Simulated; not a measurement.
# Convergence test, C

All numbers below come from an electronic-structure code, DFT PBE, scalar-relativistic, plane waves, PAW.

```
C
1.0
     1.22805   -2.12706    0.00000
     1.22805    2.12706    0.00000
     0.00000    0.00000    7.17327
C
4
Direct
  0.08338 0.91662 0.75314
  0.58338 0.41662 0.24686
  0.91662 0.08338 0.24686
  0.41662 0.58338 0.75314
```

The Γ-centred k-mesh is 18×18×6. The occupation rule is Gaussian smearing, 0.1 eV and the spin treatment is unpolarised. The valence charge of the PAW sets is C 4.

The atoms are held and the plane-wave cutoff is swept. Energies are extrapolated to zero smearing and count from the reference run, 850 eV. The cell isn't necessarily relaxed at this level. Pressure is positive in compression and holds a correction for the finite cutoff (Pulay stress).

Times are rough; the reference took 31 s on 1 thread of Arm Neoverse V1, on a shared host, peak memory 0.63 GiB.

**Question.** Tried: 150, 200, 250, 300, 350, 380, 420, 460, 520, 600, 700, 850 eV. From which plane-wave cutoff on does the energy per atom stay within 100, 10 and 1 meV of the reference?

**Answer.** 350 for 100 meV, 420 for 10 meV, 520 for 1 meV. The reference itself isn't shown to be converged. At 420 eV, where the energy is within 10 meV, force components already agree to within 0.001 eV/Å, where the largest force is 0.026 eV/Å.

```tsv
cutoff (eV)	ΔE (meV/atom)	P (GPa)	largest change of a force component (eV/Å)	gap on mesh (eV)	plane waves at Γ	wall time (s)
150	4305	6.59	0.024	0.000	177	3.4
200	1765	15.46	0.019	0.000	227	5.5
250	521	13.60	0.007	0.012	349	4.8
300	126	5.61	0.002	0.029	441	6.6
350	29.6	3.84	0.001	0.024	573	7
380	12.2	3.72	0.000	0.024	623	7.5
420	3.62	3.75	0.000	0.024	713	12
460	1.34	3.76	0.000	0.024	871	14
520	0.86	3.76	0.000	0.024	993	12
600	0.48	3.74	0.000	0.024	1241	20
700	0.08	3.73	0.000	0.024	1555	16
850	0.00	3.72	0.000	0.024	2093	31
```

This form isn't the element's structure at ambient conditions.